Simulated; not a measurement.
# Sr$_{2}$MnO$_{4}$: computed properties

The calculation used DFT PBE+U, scalar-relativistic, plane waves, PAW.

Settings: cutoff 420 eV, Γ-centred mesh 14×14×14 on the computed 7-atom cell, Gaussian smearing of 0.10 eV; U_eff Mn 3.90 eV on the d shells (Löwdin-orthogonalised atomic orbitals); collinear spin from starting moments 0 0 3.01 0 0 0 0 μB.

The structure is relaxed at this level of theory with its symmetry kept. Whether it is the stable form of this composition wasn't checked.

Space group I4/mmm (No. 139). a = 3.852 Å, b = 3.852 Å, c = 12.538 Å, α = 90.00°, β = 90.00°, γ = 90.00°
```json
{"atom": "Sr", "site": "4e", "symmetry": "4mm", "x": "0.0000", "y": "0.0000", "z": "0.3562"}
{"atom": "Mn", "site": "2a", "symmetry": "4/mmm", "x": "0.0000", "y": "0.0000", "z": "0.0000"}
{"atom": "O", "site": "4c", "symmetry": "mmm.", "x": "0.0000", "y": "0.5000", "z": "0.0000"}
{"atom": "O", "site": "4e", "symmetry": "4mm", "x": "0.0000", "y": "0.0000", "z": "0.1564"}
```

Density of states at the Fermi level?

0.25 states/eV per cell (so small that it hangs on the mesh: a semimetal, or crossings between mesh points).

Löwdin character within 0.5 eV of the Fermi level?

O 2p 91 %.

Bader charges (e)?

Sr (2 in the cell) 1.55, Mn (1 in the cell) 1.89, O (2 in the cell) -1.21, O (2 in the cell) -1.29.

Total moment?

3.03 μB per cell.

Site moments (μB; atoms counted from 1 over the whole cell)?

Mn (atom 3) 2.74.

The state reached may not be the lowest one. The cell holds one magnetic atom, so it can only be ferromagnetic; an antiferromagnetic order may lie lower.

Only this magnetic start was tried.

Cost: 1 run of about 16 core-minutes, on Arm Neoverse N1 (shared hosts).